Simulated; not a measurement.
## SiC with Sb replacing Si: what each run costs

SiC with Sb replacing Si, cell charge +1. Cell: 48 atoms, space group P1, a = 6.152 Å, b = 9.228 Å, c = 10.096 Å, α = 90.00°, β = 90.00°, γ = 120.00°.

All runs are DFT with the program on 1 thread of Arm Neoverse V1 (aarch64; 8 cores open to the job, memory cap 3.0 GiB, no GPU), a shared host.

Problem. Rank the runs by wall time, shortest first.
A. relaxation of the ions, PBE, 420 eV, 4×3×2 k-points, smearing 0.01 eV
B. single point at relaxed positions, r2SCAN, 500 eV, 4×3×2 k-points, smearing 0.01 eV
C. single point, PBE, 420 eV, 4×3×2 k-points, smearing 0.01 eV

Solution. C (3.3 min, 1.3 GiB), B (7.6 min, 2.1 GiB), A (13 min, 1.4 GiB).
